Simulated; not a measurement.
**Varying the input for SrP$_{2}$Rh$_{2}$**

The reference input for the program (plane-wave DFT with PAW):

```yaml
crystal:
  lattice:
    - [-1.9614626512, 1.9614626512, 5.9976220389]
    - [1.9614626512, -1.9614626512, 5.9976220389]
    - [1.9614626512, 1.9614626512, -5.9976220389]
  atoms:
    - { symbol: Sr, position: [0.0, 0.0, 0.0] }
    - { symbol: P, position: [0.64243323, 0.64243323, 0.0] }
    - { symbol: P, position: [0.35756677, 0.35756677, 0.0] }
    - { symbol: Rh, position: [0.25, 0.75, 0.5] }
    - { symbol: Rh, position: [0.75, 0.25, 0.5] }
basis:
  ecutwfc: 420
kpoints:
  mp_grid: { grid: [6, 6, 6] }
hamiltonian:
  xc: pbe
scf:
  occupations: { method: gaussian, width: 0.1 }
output:
  forces: true
  stress: true
  eigenvalues: true
```

Command:

```bash
dft run input.yaml --threads 1 --pin off --max-ram 1331MiB --backend cpu --events-out ev --progress --plain --runs-dir out
```

The run converges in 9 SCF iterations on 30 irreducible k-points: pressure 2.10 GPa, largest force 0.324 eV/Å, no gap.

These settings were drawn at random to show what each does; none of the numbers is a converged property of the crystal. Each trial's input is given as a difference from the reference's; energies are extrapolated to zero smearing where there is one, and pressure is positive in compression.

Trial 1:

```diff
 scf:
+  max_iter: 55
+relax:
+  adjacent_minimum: "off"
+  constraints: [{ sites: [0, 1, 2, 3, 4] }]
```

The program refuses the input:

```text
Error: invalid value for `relax.constraints`: every degree of freedom is frozen — there is nothing to relax (a `cell:` block would make this a fixed-fractional-coordinate cell relaxation)
```

Trial 2:

```diff
 basis:
-  ecutwfc: 420
+  ecutwfc: 180
+  ecutrho_ratio: 5
 kpoints:
-  mp_grid: { grid: [6, 6, 6] }
+  mp_grid: { grid: [4, 4, 4] }
 scf:
+  n_extra_bands: 30
```

The run converges in 8 SCF iterations on 13 irreducible k-points: energy 8.80 eV per atom above the reference, pressure -7.81 GPa (unreliable at so low a cutoff), largest force 0.562 eV/Å (unreliable too), no gap. It warns that the cutoff lies under the recommended one, 420 eV for these potentials.

Trial 3:

```diff
 kpoints:
-  mp_grid: { grid: [6, 6, 6] }
+  mp_grid: { grid: [2, 2, 2], shift: [0, 0, 0.5] }
 scf:
+  n_extra_bands: 12
```

The run converges in 9 SCF iterations on 3 irreducible k-points: energy 152 meV per atom above the reference, pressure 3.95 GPa, largest force 1.796 eV/Å. It warns that the mesh lowers the symmetry.

Trial 4:

```diff
 scf:
-  occupations: { method: gaussian, width: 0.1 }
+  occupations: { method: gaussian }
```

The run converges in 9 SCF iterations on 30 irreducible k-points: the reference's energy to 0.01 meV per atom, pressure 2.10 GPa, largest force 0.324 eV/Å, no gap.

Trial 5:

```diff
 basis:
-  ecutwfc: 420
+  ecutwfc: "24 Ry"
 kpoints:
-  mp_grid: { grid: [6, 6, 6] }
+  mp_grid: { grid: [7, 3, 1] }
```

The run converges in 8 SCF iterations on 11 irreducible k-points: energy 16.3 meV per atom below the reference, pressure 1.38 GPa, largest force 0.283 eV/Å, no gap. It warns that the cutoff lies under the recommended one, 420 eV for these potentials; that the mesh lowers the symmetry.

Trial 6:

```diff
 kpoints:
-  mp_grid: { grid: [6, 6, 6] }
+  mp_grid: { grid: [2, 2, 2] }
```

The run converges in 7 SCF iterations on 4 irreducible k-points: energy 51.6 meV per atom below the reference, pressure 2.03 GPa, largest force 1.154 eV/Å, no gap.

Trial 7:

```diff
 kpoints:
-  mp_grid: { grid: [6, 6, 6] }
+  mp_grid: { grid: [1, 1, 1] }
 scf:
-  occupations: { method: gaussian, width: 0.1 }
+  occupations: { method: fermi_dirac, width: "0.005 Ry" }
```

The run converges in 13 SCF iterations on 1 irreducible k-point: energy 1.29 eV per atom above the reference, pressure 12.06 GPa, largest force 0.629 eV/Å.

Trial 8:

```diff
 kpoints:
-  mp_grid: { grid: [6, 6, 6] }
+  mp_grid: { grid: [2, 2, 2], shift: [0.5, 0.5, 0.5] }
 scf:
-  occupations: { method: gaussian, width: 0.1 }
+  occupations: { method: cold, width: "0.005 Ry" }
```

The run converges in 8 SCF iterations on 3 irreducible k-points: energy 89.5 meV per atom below the reference, pressure 0.41 GPa, largest force 0.176 eV/Å, no gap.

Time and hardware: 8 of the runs behind this (PBE single point; inputs of 5 atoms) needed 2.3 to 12 s of wall time each (median 3.1 s), on one thread (processor not recorded). The program was a development build.
